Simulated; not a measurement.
InRh (Pm-3m): electronic heat capacity and spin susceptibility from the density of states

Theory: DFT PBEsol, scalar-relativistic, plane waves, PAW.

Settings: cutoff 420 eV, Γ-centred mesh 14×14×14 on the computed 2-atom cell, Gaussian smearing of 0.10 eV; no spin polarisation.

Relaxed cell: Pm-3m, a = 3.189 Å, b = 3.189 Å, c = 3.189 Å, α = 90.00°, β = 90.00°, γ = 90.00°, 2 atoms in the primitive cell. Whether it is the stable form of this composition wasn't checked.

The density of states at the Fermi level is 1.126 states/eV in the cell of 2 atoms (1 formula unit; both spins, tetrahedra on a 21×21×21 mesh). Averaged over bins of 0.1 eV the density runs from 0.4 to 1.8 states/eV within 0.2 eV of the Fermi level, so the figure hangs on the exact place of that level.

What Sommerfeld coefficient and Pauli susceptibility does this give?

Per formula unit N(E_F) = 1.126 states/eV. γ = (π²/3) k_B² N(E_F) N_A = 2.357 mJ/(mol K²) per state/eV, so γ = 2.7 mJ/(mol K²), a mole of formula units. χ_P = μ_B² N(E_F) N_A = 3.23×10⁻⁵ emu/mol per state/eV gives 3.6×10⁻⁵ emu/mol. This is the bare band result: a measured γ of the same phase is as a rule larger by a factor 1 + λ from phonons and spin fluctuations, the spin part of χ is larger by the Stoner factor, and a measured χ also holds orbital and core terms. N(E_F) at one energy is sensitive to the mesh where the density of states has sharp peaks.

Cost: 1 run of about 0.38 core-minutes, on Arm Neoverse V1 (shared hosts).